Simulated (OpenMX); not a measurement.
# Te2Pt (Moncheite) (P-3m1) in OpenMX: a series of runs

One crystal, Te2Pt (Moncheite), is run at these levels: PBE; tasks: single point, equation of state.

All numbers are computed with OpenMX 3.8.5; they aren't measurements. Logs are shortened: lines on timing, memory, paths and dates and some standing lists are left out, and cuts for length are marked.

### 1 The crystal as given

It takes space group P-3m1 (No. 164, trigonal). Conventional cell: a = 4.010 Å, b = 4.010 Å, c = 5.201 Å, α = 90.00°, β = 90.00°, γ = 120.00°. Pt (site symmetry -3m) is surrounded by 6 Te at 2.66 Å. Around Te (site symmetry 3m) lie 3 Pt at 2.66 Å.

### 2 Single point, PBE, 24.14 Å³/atom

File Te2Pt.dat:

```
System.CurrrentDirectory             ./
System.Name                          Te2Pt
DATA.PATH                            ./DFT_DATA13
level.of.stdout                      1
level.of.fileout                     0
Species.Number                       2
<Definition.of.Atomic.Species
  Pt  Pt7.0-s3p2d2           Pt_PBE13
  Te  Te7.0-s3p2d2           Te_PBE13
Definition.of.Atomic.Species>

Atoms.Number                         3
Atoms.SpeciesAndCoordinates.Unit     FRAC
<Atoms.SpeciesAndCoordinates
    1  Pt    0.0000000000    0.0000000000    0.0000000000   8.000  8.000
    2  Te    0.6666666667    0.3333333333    0.7500000000   8.000  8.000
    3  Te    0.3333333333    0.6666666667    0.2500000000   8.000  8.000
Atoms.SpeciesAndCoordinates>

Atoms.UnitVectors.Unit               Ang
<Atoms.UnitVectors
     4.0100000000    0.0000000000    0.0000000000
    -2.0050000000    3.4727618692    0.0000000000
     0.0000000000    0.0000000000    5.2010000000
Atoms.UnitVectors>

scf.XcType                           GGA-PBE
scf.SpinPolarization                 off
scf.ElectronicTemperature            580.226
scf.energycutoff                     500.0
scf.maxIter                          100
scf.EigenvalueSolver                 band
scf.Kgrid                            9 9 5
scf.Mixing.Type                      rmm-diisk
scf.Init.Mixing.Weight               0.05
scf.Min.Mixing.Weight                0.001
scf.Max.Mixing.Weight                0.3
scf.Mixing.History                   25
scf.Mixing.StartPulay                8
scf.criterion                        1.0e-8
MD.Type                              nomd
```

Potentials or basis: OpenMX 2013 PBE set, Pt7.0-s3p2d2, Te7.0-s3p2d2, fixed grid of 48 × 48 × 70 points.

Launch:

```bash
openmx Te2Pt.dat -nt 1 > Te2Pt.std
```

Te2Pt.out:

```text
Required cutoff energy (Ryd) for 3D-grids = 500.0000
      Used cutoff energy (Ryd) for 3D-grids = 528.0008, 528.0008, 500.6387
  Num. of grids of a-, b-, and c-axes = 48, 48, 70

  Num.Grid1.    48
  Num.Grid2.    48
  Num.Grid3.    70

  Cell_Volume =    488.767970117937 (Bohr^3)
  GridVol     =      0.003030555370 (Bohr^3)
  Cell vectors (bohr) of the grid cell (gtv)
    gtv_a =  0.157870858629,  0.000000000000,  0.000000000000
    gtv_b = -0.078935429315,  0.136720174091,  0.000000000000
    gtv_c =  0.000000000000,  0.000000000000,  0.140406640951
    |gtv_a| =  0.157870858629
    |gtv_b| =  0.157870858630
    |gtv_c| =  0.140406640951

***********************************************************

***********************************************************
                  SCF history at MD= 1
***********************************************************

   SCF=   1  NormRD=  1.000000000000  Uele= -49.683445908157
   SCF=   2  NormRD=  1.432921876380  Uele= -49.803277946989
   SCF=   3  NormRD=  1.381423898039  Uele= -49.829705749129
   SCF=   4  NormRD=  0.779056217887  Uele= -50.190629161581
   SCF=   5  NormRD=  0.516239671918  Uele= -50.386079582673
   SCF=   6  NormRD=  0.362054310276  Uele= -50.485684011335
   SCF=   7  NormRD=  0.253093977141  Uele= -50.550170614455
   SCF=   8  NormRD=  0.177385117406  Uele= -50.590513844868
   SCF=   9  NormRD=  0.007313516648  Uele= -50.665439317539
   SCF=  10  NormRD=  0.001235033404  Uele= -50.658155286121
   SCF=  11  NormRD=  0.000340316998  Uele= -50.657703914563
   SCF=  12  NormRD=  0.000768524586  Uele= -50.658084768340
   SCF=  13  NormRD=  0.000017706440  Uele= -50.657830004948
   SCF=  14  NormRD=  0.000001258468  Uele= -50.657829822106
   SCF=  15  NormRD=  0.000000220755  Uele= -50.657830344773
   SCF=  16  NormRD=  0.000000038897  Uele= -50.657830483516
   SCF=  17  NormRD=  0.000000006319  Uele= -50.657830486181

***********************************************************
        Total energy (Hartree) at MD = 1
***********************************************************

  Uele.        -50.657830486181

  Ukin.        160.862803229550
  UH0.       -3185.059215204673
  UH1.           0.013775559788
  Una.        -121.200524118256
  Unl.         -46.442665394221
  Uxc0.        -23.534871374157
  Uxc1.        -23.534871374157
  Ucore.      2949.617312321458
  Uhub.          0.000000000000
  Ucs.           0.000000000000
  Uzs.           0.000000000000
  Uzo.           0.000000000000
  Uef.           0.000000000000
  UvdW           0.000000000000
  Utot.       -289.278256354670

  Note:
[... 19 lines left out ...]
  (see also PRB 72, 045121(2005) for the energy contributions)

  Chemical potential (Hartree)      -0.137229585680

***********************************************************
           Eigenvalues (Hartree) of SCF KS-eq.
***********************************************************

   Chemical Potential (Hatree) =  -0.13722958568008
   Number of States            =  47.99999999999994
   Eigenvalues
              Up-spin           Down-spin

   kloop=0
   k1=  -0.44444 k2=  -0.44445 k3=  -0.40000

    1   -2.11296931161476  -2.11296931161476
    2   -2.11294602112676  -2.11294602112676
    3   -2.10567890739373  -2.10567890739373
    4   -1.52205502254908  -1.52205502254908
    5   -1.52199045940430  -1.52199045940430
    6   -1.52174917956710  -1.52174917956710
[... 24 lines left out ...]
   31    0.19325374122037   0.19325374122037
   32    0.28442987068361   0.28442987068361
   [... 25 higher levels ...]

   kloop=1
   k1=  -0.44444 k2=  -0.44445 k3=  -0.20000

    1   -2.11296405333673  -2.11296405333673
    2   -2.11294495656961  -2.11294495656961
    3   -2.10568080431498  -2.10568080431498
    4   -1.52214567608117  -1.52214567608117
    5   -1.52187833675253  -1.52187833675253
    6   -1.52167472078839  -1.52167472078839
[... 24 lines left out ...]
   31    0.21445665943409   0.21445665943409
   32    0.26009081924077   0.26009081924077
   [... 25 higher levels ...]

[... 43 lines left out ...]
   sum over m     -0.001041385 -0.001041385  -0.002082769   0.000000000
  s           2   -0.003370876 -0.003370876  -0.006741753   0.000000000
   sum over m     -0.003370876 -0.003370876  -0.006741753   0.000000000
   sum over m+mul  0.942688928  0.942688928   1.885377855   0.000000000
  px          0    0.646820326  0.646820326   1.293640652   0.000000000
  py          0    0.647180679  0.647180679   1.294361358   0.000000000
  pz          0    0.667024235  0.667024235   1.334048469   0.000000000
   sum over m      1.961025240  1.961025240   3.922050480   0.000000000
  px          1   -0.003072771 -0.003072771  -0.006145543   0.000000000
  py          1   -0.003072086 -0.003072086  -0.006144171   0.000000000
  pz          1   -0.001923698 -0.001923698  -0.003847397   0.000000000
   sum over m     -0.008068555 -0.008068555  -0.016137111   0.000000000
   sum over m+mul  1.952956684  1.952956684   3.905913369   0.000000000
  d3z^2-r^2   0    0.999926835  0.999926835   1.999853671   0.000000000
  dx^2-y^2    0    0.999868620  0.999868620   1.999737240   0.000000000
  dxy         0    0.999884957  0.999884957   1.999769913   0.000000000
  dxz         0    1.000235432  1.000235432   2.000470864   0.000000000
  dyz         0    1.000233456  1.000233456   2.000466911   0.000000000
   sum over m      5.000149300  5.000149300  10.000298599   0.000000000
  d3z^2-r^2   1    0.043196649  0.043196649   0.086393298   0.000000000
  dx^2-y^2    1    0.047364994  0.047364994   0.094729987   0.000000000
  dxy         1    0.047412102  0.047412102   0.094824204   0.000000000
  dxz         1    0.051945260  0.051945260   0.103890519   0.000000000
  dyz         1    0.051935222  0.051935222   0.103870444   0.000000000
   sum over m      0.241854227  0.241854227   0.483708453   0.000000000
   sum over m+mul  5.242003526  5.242003526  10.484007052   0.000000000

    3   Te          Up spin      Down spin     Sum           Diff
            multiple
  s           0    0.947101189  0.947101189   1.894202377   0.000000000
   sum over m      0.947101189  0.947101189   1.894202377   0.000000000
  s           1   -0.001041385 -0.001041385  -0.002082769   0.000000000
   sum over m     -0.001041385 -0.001041385  -0.002082769   0.000000000
  s           2   -0.003370876 -0.003370876  -0.006741753   0.000000000
   sum over m     -0.003370876 -0.003370876  -0.006741753   0.000000000
   sum over m+mul  0.942688928  0.942688928   1.885377855   0.000000000
  px          0    0.646820326  0.646820326   1.293640652   0.000000000
  py          0    0.647180679  0.647180679   1.294361358   0.000000000
  pz          0    0.667024235  0.667024235   1.334048469   0.000000000
   sum over m      1.961025240  1.961025240   3.922050480   0.000000000
  px          1   -0.003072771 -0.003072771  -0.006145543   0.000000000
  py          1   -0.003072086 -0.003072086  -0.006144171   0.000000000
  pz          1   -0.001923698 -0.001923698  -0.003847397   0.000000000
   sum over m     -0.008068555 -0.008068555  -0.016137111   0.000000000
   sum over m+mul  1.952956684  1.952956684   3.905913369   0.000000000
  d3z^2-r^2   0    0.999926835  0.999926835   1.999853671   0.000000000
  dx^2-y^2    0    0.999868620  0.999868620   1.999737240   0.000000000
  dxy         0    0.999884957  0.999884957   1.999769913   0.000000000
  dxz         0    1.000235432  1.000235432   2.000470864   0.000000000
  dyz         0    1.000233456  1.000233456   2.000466911   0.000000000
   sum over m      5.000149300  5.000149300  10.000298599   0.000000000
  d3z^2-r^2   1    0.043196649  0.043196649   0.086393298   0.000000000
  dx^2-y^2    1    0.047364994  0.047364994   0.094729987   0.000000000
  dxy         1    0.047412102  0.047412102   0.094824204   0.000000000
  dxz         1    0.051945260  0.051945260   0.103890519   0.000000000
  dyz         1    0.051935222  0.051935222   0.103870444   0.000000000
   sum over m      0.241854227  0.241854227   0.483708453   0.000000000
   sum over m+mul  5.242003526  5.242003526  10.484007052   0.000000000

***********************************************************
       xyz-coordinates (Ang) and forces (Hartree/Bohr)
***********************************************************

<coordinates.forces
  3
    1    Pt     0.00000   0.00000   0.00000  -0.000000000048 -0.000000000000  0.000000000000
    2    Te     2.00500   1.15759   3.90075  -0.000110025408  0.000153988656 -0.034273538906
    3    Te    -0.00000   2.31517   1.30025   0.000110025457 -0.000153988656  0.034273538906
coordinates.forces>

***********************************************************
       Fractional coordinates of the final structure
***********************************************************

     1     Pt     0.00000000000000   0.00000000000000   0.00000000000000
     2     Te     0.66666666670000   0.33333333330000   0.75000000000000
     3     Te     0.33333333330000   0.66666666670000   0.25000000000000
```

Wall time 2.2 min (1 thread of Intel Xeon 6975P-C (Granite Rapids), shared host); peak memory 1.1 GiB.

Results:

```yaml
Free_energy: -7871.6693 eV
Largest_force: 1.762 eV/Å
Band_gap_on_the_k_mesh: none (metal or under the smearing width)
Mulliken_charges: Pt +0.55; Te -0.28 e
```

Caveat: the basis has few d functions beyond the semicore shells, which can make volumes several per cent too large; Mulliken charges move with the basis; the basis of atomic orbitals isn't converged, which shifts pressures, moduli and gaps; forces of over 1 eV/Å show positions far from the minimum, so gaps and moduli don't describe the material at rest.

### 3 Single point, PBE, 23.66 Å³/atom (volume scaled by 0.98)

Changes to Te2Pt.dat since step 2:

```diff
@@ -21,5 +21,5 @@
 <Atoms.UnitVectors
-     4.0100000000    0.0000000000    0.0000000000
-    -2.0050000000    3.4727618692    0.0000000000
-     0.0000000000    0.0000000000    5.2010000000
+     3.9830864374    0.0000000000    0.0000000000
+    -1.9915432187    3.4494540403    0.0000000000
+     0.0000000000    0.0000000000    5.1660929080
 Atoms.UnitVectors>
@@ -29,3 +29,2 @@
 scf.ElectronicTemperature            580.226
-scf.energycutoff                     500.0
 scf.maxIter                          100
@@ -41 +40,3 @@
 MD.Type                              nomd
+scf.Ngrid                            48 48 70
+scf.energycutoff                     500.0
```

Potentials or basis: OpenMX 2013 PBE set, Pt7.0-s3p2d2, Te7.0-s3p2d2, fixed grid of 48 × 48 × 70 points.

Launch:

```bash
openmx Te2Pt.dat -nt 1 > Te2Pt.std
```

It took 2.1 min on 1 thread of Intel Xeon 6975P-C (Granite Rapids), shared host; peak memory 1.1 GiB.

Results (log left out):

- Free energy: -7871.5354 eV
- Largest force: 2.078 eV/Å
- Band gap on the k mesh: none (metal or under the smearing width)
- Mulliken charges: Pt +0.56; Te -0.28 e

Caveat: the basis has few d functions beyond the semicore shells, which can make volumes several per cent too large; Mulliken charges move with the basis; the basis of atomic orbitals isn't converged, which shifts pressures, moduli and gaps; forces of over 1 eV/Å show positions far from the minimum, so gaps and moduli don't describe the material at rest.

### 4 Single point, PBE, 24.63 Å³/atom (volume scaled by 1.02)

Changes to Te2Pt.dat since step 3:

```diff
@@ -21,5 +21,5 @@
 <Atoms.UnitVectors
-     3.9830864374    0.0000000000    0.0000000000
-    -1.9915432187    3.4494540403    0.0000000000
-     0.0000000000    0.0000000000    5.1660929080
+     4.0365570653    0.0000000000    0.0000000000
+    -2.0182785327    3.4957609624    0.0000000000
+     0.0000000000    0.0000000000    5.2354447124
 Atoms.UnitVectors>
```

Launch:

```bash
openmx Te2Pt.dat -nt 1 > Te2Pt.std
```

It took 2 min on 1 thread of Intel Xeon 6975P-C (Granite Rapids), shared host; peak memory 1.1 GiB.

The run converged. Its results:

* Free energy: -7871.7754 eV
* Largest force: 1.473 eV/Å
* Band gap on the k mesh: none (metal or under the smearing width)
* Mulliken charges: Pt +0.54; Te -0.27 e

Caveat: the basis has few d functions beyond the semicore shells, which can make volumes several per cent too large; Mulliken charges move with the basis; the basis of atomic orbitals isn't converged, which shifts pressures, moduli and gaps; forces of over 1 eV/Å show positions far from the minimum, so gaps and moduli don't describe the material at rest.

### 5 Single point, PBE, 23.18 Å³/atom (volume scaled by 0.96)

Changes to Te2Pt.dat since step 4:

```diff
@@ -21,5 +21,5 @@
 <Atoms.UnitVectors
-     4.0365570653    0.0000000000    0.0000000000
-    -2.0182785327    3.4957609624    0.0000000000
-     0.0000000000    0.0000000000    5.2354447124
+     3.9558041672    0.0000000000    0.0000000000
+    -1.9779020836    3.4258269012    0.0000000000
+     0.0000000000    0.0000000000    5.1307075994
 Atoms.UnitVectors>
```

Launch:

```bash
openmx Te2Pt.dat -nt 1 > Te2Pt.std
```

Wall time 2.1 min (1 thread of Intel Xeon 6975P-C (Granite Rapids), shared host); peak memory 1.2 GiB.

It converged, with:

```
Free energy            : -7871.3702 eV
Largest force          : 2.422 eV/Å
Band gap on the k mesh : none (metal or under the smearing width)
Mulliken charges       : Pt +0.57; Te -0.28 e
```

Caveat: the basis has few d functions beyond the semicore shells, which can make volumes several per cent too large; Mulliken charges move with the basis; the basis of atomic orbitals isn't converged, which shifts pressures, moduli and gaps; forces of over 1 eV/Å show positions far from the minimum, so gaps and moduli don't describe the material at rest.

### 6 Single point, PBE, 25.11 Å³/atom (volume scaled by 1.04)

Changes to Te2Pt.dat since step 5:

```diff
@@ -21,5 +21,5 @@
 <Atoms.UnitVectors
-     3.9558041672    0.0000000000    0.0000000000
-    -1.9779020836    3.4258269012    0.0000000000
-     0.0000000000    0.0000000000    5.1307075994
+     4.0627692093    0.0000000000    0.0000000000
+    -2.0313846047    3.5184613450    0.0000000000
+     0.0000000000    0.0000000000    5.2694420593
 Atoms.UnitVectors>
```

Potentials or basis: OpenMX 2013 PBE set, Pt7.0-s3p2d2, Te7.0-s3p2d2, fixed grid of 48 × 48 × 70 points.

Launch:

```bash
openmx Te2Pt.dat -nt 1 > Te2Pt.std
```

Run time: 2 min. Hardware: 1 thread of Intel Xeon 6975P-C (Granite Rapids), shared host; peak memory 1.1 GiB.

The run converged. Its results:

* Free energy: -7871.8565 eV
* Largest force: 1.208 eV/Å
* Band gap on the k mesh: none (metal or under the smearing width)
* Mulliken charges: Pt +0.53; Te -0.27 e

Caveat: the basis has few d functions beyond the semicore shells, which can make volumes several per cent too large; Mulliken charges move with the basis; the basis of atomic orbitals isn't converged, which shifts pressures, moduli and gaps; forces of over 1 eV/Å show positions far from the minimum, so gaps and moduli don't describe the material at rest.

### 7 Single point, PBE, 22.69 Å³/atom (volume scaled by 0.94)

Changes to Te2Pt.dat since step 6:

```diff
@@ -21,5 +21,5 @@
 <Atoms.UnitVectors
-     4.0627692093    0.0000000000    0.0000000000
-    -2.0313846047    3.5184613450    0.0000000000
-     0.0000000000    0.0000000000    5.2694420593
+     3.9281402959    0.0000000000    0.0000000000
+    -1.9640701480    3.4018692859    0.0000000000
+     0.0000000000    0.0000000000    5.0948273514
 Atoms.UnitVectors>
```

Launch:

```bash
openmx Te2Pt.dat -nt 1 > Te2Pt.std
```

Wall time 2.2 min (1 thread of Intel Xeon 6975P-C (Granite Rapids), shared host); peak memory 1.1 GiB.

The run converged. Its results:

```
Free energy            : -7871.1701 eV
Largest force          : 2.796 eV/Å
Band gap on the k mesh : none (metal or under the smearing width)
Mulliken charges       : Pt +0.58; Te -0.29 e
```

Caveat: the basis has few d functions beyond the semicore shells, which can make volumes several per cent too large; Mulliken charges move with the basis; the basis of atomic orbitals isn't converged, which shifts pressures, moduli and gaps; forces of over 1 eV/Å show positions far from the minimum, so gaps and moduli don't describe the material at rest.

### 8 Single point, PBE, 25.59 Å³/atom (volume scaled by 1.06)

Changes to Te2Pt.dat since step 7:

```diff
@@ -21,5 +21,5 @@
 <Atoms.UnitVectors
-     3.9281402959    0.0000000000    0.0000000000
-    -1.9640701480    3.4018692859    0.0000000000
-     0.0000000000    0.0000000000    5.0948273514
+     4.0886474179    0.0000000000    0.0000000000
+    -2.0443237090    3.5408725311    0.0000000000
+     0.0000000000    0.0000000000    5.3030062894
 Atoms.UnitVectors>
```

Launch:

```bash
openmx Te2Pt.dat -nt 1 > Te2Pt.std
```

Wall time 2 min (1 thread of Intel Xeon 6975P-C (Granite Rapids), shared host); peak memory 1.1 GiB.

The run converged. Its results:

```yaml
Free_energy: -7871.9152 eV
Largest_force: 0.964 eV/Å
Band_gap_on_the_k_mesh: none (metal or under the smearing width)
Mulliken_charges: Pt +0.52; Te -0.26 e
```

Caveat: the basis has few d functions beyond the semicore shells, which can make volumes several per cent too large; Mulliken charges move with the basis; the basis of atomic orbitals isn't converged, which shifts pressures, moduli and gaps.

### 9 Equation of state, PBE

Potentials or basis: OpenMX 2013 PBE set, Pt7.0-s3p2d2, Te7.0-s3p2d2, fixed grid of 48 × 48 × 70 points.

This step only gathers the single runs of the series.

Results (log left out):

```yaml
Equilibrium_volume: "26.94 Å³/atom (rough: see the caveat)"
Bulk_modulus_at_fixed_shape_and_positions: 91 GPa (rough)
```

Energy against volume, from the lowest point:
```
volume (Å³/atom)  energy (meV/atom)
          22.694             248.36
          23.177             181.66
          23.660             126.60
          24.143              81.96
          24.626              46.59
          25.108              19.54
          25.591               0.00
```

Caveat: the basis has few d functions beyond the semicore shells, which can make volumes several per cent too large; the minimum lies near or beyond the end of the volumes run; volumes in these bases differ from converged ones by about 1 %, for some elements by several; the cell was scaled at fixed shape and fractional positions, which overstates the stiffness of a crystal with free parameters, most of all of layers and chains; the basis of atomic orbitals isn't converged, which shifts pressures, moduli and gaps. Spin-orbit coupling is left out, which matters for the levels of Pt, Te.
